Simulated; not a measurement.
Run, GePd

Input file of the program:

```yaml
crystal:
  lattice:
    - [5.83204157, 3.51112707, 0.0]
    - [5.83204157, -3.51112707, 0.0]
    - [0.0, 0.0, 6.31316987]
  atoms:
    - { symbol: Ge, position: [0.22, 0.97, 0.575] }
    - { symbol: Ge, position: [0.72, 0.47, 0.575] }
    - { symbol: Ge, position: [0.03, 0.28, 0.075] }
    - { symbol: Ge, position: [0.53, 0.78, 0.075] }
    - { symbol: Ge, position: [0.47, 0.22, 0.925] }
    - { symbol: Ge, position: [0.97, 0.72, 0.925] }
    - { symbol: Ge, position: [0.28, 0.53, 0.425] }
    - { symbol: Ge, position: [0.78, 0.03, 0.425] }
    - { symbol: Pd, position: [0.1275, 0.8775, 0.188] }
    - { symbol: Pd, position: [0.6275, 0.3775, 0.188] }
    - { symbol: Pd, position: [0.1225, 0.3725, 0.688] }
    - { symbol: Pd, position: [0.6225, 0.8725, 0.688] }
    - { symbol: Pd, position: [0.3775, 0.1275, 0.312] }
    - { symbol: Pd, position: [0.8775, 0.6275, 0.312] }
    - { symbol: Pd, position: [0.3725, 0.6225, 0.812] }
    - { symbol: Pd, position: [0.8725, 0.1225, 0.812] }
  symmetry: { tolerance: 0.0003 }
kpoints:
  mp_grid: { grid: [6, 6, 5], shift: [0, 0, 0] }
magnetization:
  spin_polarized: false
scf:
  occupations: { method: fermi_dirac }
  lower_state_search: "off"
  max_iter: 200
hamiltonian:
  pseudopotentials: { kind: paw }
  xc: pbe
basis:
  ecutwfc: 420
  fft_grid_basis: typed
output:
  forces: true
  stress: true
  eigenvalues: true
  bader: true
  populations: true
  elf: true
  write_potential: true
  volumetric_format: npy
  dos:
    e_range: [-12, 8]
    de: 0.05
    projected: { site_lists: { Ge: [Ge], Pd: [Pd] } }
checkpoint:
  read: saved_state
```

The saved state is an earlier solution for the same cell, perhaps on another mesh. 

Parts of the output:

```
SCF iter   1: F=—  Δρ=1.08e-3  dr2=1.52e-3
SCF iter   2: F=—  Δρ=6.16e-4  dr2=5.58e-4
SCF iter   3: F=—  Δρ=1.07e-4  dr2=2.78e-5
SCF iter   4: F=—  Δρ=3.55e-5  dr2=3.62e-6
SCF iter   5: F=—  Δρ=1.70e-5  dr2=7.79e-7
SCF iter   6: F=—  Δρ=6.33e-6  dr2=1.27e-7
SCF iter   7: F=-90149.8630 eV  Δρ=2.19e-6  dr2=1.58e-8
Free energy (F): -90149.8630 eV
Harris-Foulkes:  -90149.8630 eV  (|F-HF|=3.65e-9)
Internal energy: -90149.7101 eV  (E = F + TS)
E sigma→0 (E₀):  -90149.7866 eV
Entropy (-TS):   -0.1529 eV (-9.558 meV/atom)
Fermi energy:    16.0826 eV
--- Per-component energies (eV) ---
  E_band       = -2184.6548
  E_kinetic    = 5009.9418
  E_local      = -32612.9576  (includes V_loc(G=0)·N_el)
  E_nonlocal   = 5075.7863
  E_hartree    = 13847.4390
  E_xc         = -1962.2009
  E_vxc        = -2221.4776  (∫ρ·V_xc dr)
  E_paw        = -46157.2404  (= ΣΔE_a)
  E_vpaw       = -5130.8258  (= ΣTr[D̂ρ^β])
  E_aug_tail   = 0.0038  (compensation charges beyond the density's cutoff)
  E_ewald      = -33350.4821
  E_smearing   = -0.1529  (= −TS)
--- Forces (eV/Å), atoms counted from 1 ---
  atom   1  Ge    -0.3235     0.0000     0.0938
  atom   2  Ge    -0.3235     0.0000     0.0938
  atom   3  Ge     0.3235     0.0000     0.0938
  atom   4  Ge     0.3235     0.0000     0.0938
  atom   5  Ge    -0.3235     0.0000    -0.0938
  atom   6  Ge    -0.3235     0.0000    -0.0938
  atom   7  Ge     0.3235     0.0000    -0.0938
  atom   8  Ge     0.3235     0.0000    -0.0938
  atom   9  Pd     0.0061     0.0000     0.2709
  atom  10  Pd     0.0061     0.0000     0.2709
  atom  11  Pd    -0.0061     0.0000     0.2709
  atom  12  Pd    -0.0061     0.0000     0.2709
  atom  13  Pd     0.0061     0.0000    -0.2709
  atom  14  Pd     0.0061     0.0000    -0.2709
  atom  15  Pd    -0.0061     0.0000    -0.2709
  atom  16  Pd    -0.0061     0.0000    -0.2709
--- Stress (GPa, compression-positive) ---
        4.0301       0.0000       0.0000
        0.0000       3.6303       0.0000
        0.0000       0.0000       3.8687
  P = ⅓ Tr σ = 3.8431 GPa (38.431 kbar)
```

Origin: a database entry at a rescaled volume.

Run time: the run behind this (16 atoms in its input) took 2.2 min on one thread (processor not recorded). The program was a development build.
